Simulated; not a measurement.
The cell is SnSeS (P3m1) from a database of computed structures; cell and atoms were relaxed with r2SCAN+rVV10. The symmetry is P3m1 (No. 156, trigonal); a = 3.744 Å, c = 6.097 Å in the conventional setting, 24.67 Å³ an atom. Sn has 3 S at 2.60 Å and 3 Se at 2.68 Å; Se has 3 Sn at 2.68 Å; S has 3 Sn at 2.60 Å.

```yaml
crystal:
  lattice:
    - [3.74356, 0.00000, 0.00000]
    - [-1.87178, 3.24202, 0.00000]
    - [0.00000, 0.00000, 6.09684]
  atoms:
    - { symbol: Sn, position: [0.33333, 0.66667, 0.00783] }
    - { symbol: Se, position: [0.00000, 0.00000, 0.74672] }
    - { symbol: S, position: [0.66667, 0.33333, 0.24545] }
```

The questions ask for values computed with a PAW code on this geometry. (Simulation; spin polarisation is off.)

Given (12×12×4 mesh): LDA gives an indirect gap of 0.76 eV, from k = (-0.094, 0.094, 0.229) to k = (0, 0.461, 0.336); the least direct gap is 1.20 eV at Γ.

(1) How does the gap change from LDA to HSE06 (6×6×4)?

(2) How does the gap change from LDA to DDH-PBE0 (6×6×4)?

(3) How does the gap change from LDA to PBE0 (6×6×4)?

(4) How strongly does the crystal screen a field with clamped ions (PBE)?

Answers

(1) The HSE06 gap is indirect, 1.62 eV (k = (-0.094, 0.094, 0.229) to k = (0, 0.461, 0.336)), below the direct gap of 2.22 eV at Γ. The gap differs by +0.86 eV from LDA's.

(2) With DDH-PBE0 the valence top lies at k = (-0.094, 0.094, 0.229) and the conduction bottom at k = (0, 0.461, 0.336), 1.51 eV higher; the smallest vertical gap, at Γ, is 2.04 eV. The share of exact exchange is 0.112. The gap differs by +0.75 eV from LDA's.

(3) The PBE0 gap is indirect, 2.29 eV (k = (-0.094, 0.094, 0.229) to k = (0, 0.461, 0.336)), below the direct gap of 2.85 eV at Γ. The gap differs by +1.53 eV from LDA's.

(4) ε∞: 9.90 along x and y, 7.05 along z. Born charges, averaged over directions: Sn +3.93, Se -1.89, S -2.03 e.

Spin-orbit coupling is left out, which matters wherever the heavy atoms make up the band edges.

Where an edge lies off the special points, it is a point of the mesh or the k point where a search put PBE's edge or least direct gap, reused for the other functionals, whose own edges may lie a little apart.

Coordinates of k points refer to the reciprocal vectors of the primitive cell of the runs.

The meshes of the hybrids are coarse, so their gaps aren't converged to the digits shown.

PBE's own run along the path (0.95 eV) came before the search for the edges and missed one, so it isn't listed. Set aside, since their points miss a band edge that the other levels read or their mesh is too coarse: HSE06+SOC, LC-ωPBE.

Time and hardware: 8 timed runs behind this (inputs of 3 atoms) needed 7.8 s to 3.8 min of wall time each (median 98 s), on 2 threads of Arm Neoverse V1. Of these: LDA single point, 7.8 s; PBE band structure, 11 s; r2SCAN+rVV10 relaxation, 91 s; HSE06 single point, 2.6 min; PBE0 single point, 2.6 min. Launch command: `dft run input.yaml --threads 2 --pin off --max-ram 2211MiB --backend cpu --events-out ev --progress --plain --runs-dir out`. The times give a sense of scale, and aren't a controlled comparison. The hosts were shared, and the program was a development build.
